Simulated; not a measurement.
Working through a convergence test of the plane-wave cutoff of Ba₂ZnN₂, space group I4/mmm

Program: the program's Python interface.

Notebook, run cell by cell (the value of a cell's last expression is shown):

**Cell 1**
```python
import dft as az
from tabulate import tabulate

xtal = (
    az.Lattice.of((-2.076, 2.076, 6.5275), (2.076, -2.076, 6.5275), (2.076, 2.076, -6.5275))
    .atom("Ba", (0.3443, 0.3443, 0.0))
    .atom("Ba", (0.6557, 0.6557, 0.0))
    .atom("Zn", (0.0, 0.0, 0.0))
    .atom("N", (0.1411, 0.1411, 0.0))
    .atom("N", (0.8589, 0.8589, 0.0))
)
```

**Cell 2**
```python
setup = (
    xtal.calculation()
    .kpoints(5, 5, 5, center="gamma")
    .functional("lda")
    .occupations(az.OccupationsMethod.FIXED)
    .stress()
)

rows = []
for value in [300, 400, 500, 600]:
    report = setup.basis(value).run(threads=1).report
    rows.append((value, report["free_energy_ev"] / len(report["lattice"]["sites"]), report["n_iterations"], sum(report["stress_gpa"][i][i] for i in range(3)) / 3, report["n_pw"]))
```
Output:
```text
DeckWarning: basis.ecutwfc = 300 eV is below the records' recommended 420 eV, and the density's cutoff is lower with it unless basis.ecutrho_ratio is high enough to keep the records' density cutoff: compare with a run at a higher cutoff
DeckWarning: basis.ecutwfc = 400 eV is below the records' recommended 420 eV, and the density's cutoff is lower with it unless basis.ecutrho_ratio is high enough to keep the records' density cutoff: compare with a run at a higher cutoff
```

**Cell 3**
```python
print(tabulate(rows, headers=["cutoff (eV)", "F/atom (eV)", "iterations", "P (GPa)", "plane waves"], floatfmt=".4f", tablefmt="plain"))

# differences from the last row
for row in rows[:-1]:
    shift = 1000 * (row[1] - rows[-1][1])
    print(f"{row[0]}: {shift:+.2f} meV/atom" + ("  (within 5 meV)" if abs(shift) < 5 else ""))
```
Output:
```text
  cutoff (eV)    F/atom (eV)    iterations    P (GPa)    plane waves
          300     -3111.0184             8    -4.4270           1323
          400     -3111.1658             8    -4.5395           2025
          500     -3111.1719             8    -4.5366           2839
          600     -3111.1720             8    -4.5373           3767
300: +153.66 meV/atom
400: +6.24 meV/atom
500: +0.17 meV/atom  (within 5 meV)
```

From 500 eV on it stays within 5 meV an atom of the value at 600 eV; the first row (300 eV) is off by 153.7 meV and the last but one by 0.17 meV. The energy falls steadily, as expected when plane waves are added. The pressure moves from -4.43 to -4.54 GPa (the program's stress holds a Pulay correction, so it settles early).

Notes:
- Pressure is positive in compression.
- The starting cell is as deposited in a crystallographic database; the results hold for this polymorph, which needn't be the stable one.
- Warnings are shown shortened and without file and line.
- Shifts are counted from the last row, which is itself no proven limit.
- Wall time of the script: 16 s on 1 thread of Intel(R) Xeon(R) Platinum 8375C CPU @ 2.90GHz (Ice Lake) (shared host), peak memory 0.52 GiB.

(Lines on the test bed's own set-up are left out of the output.)
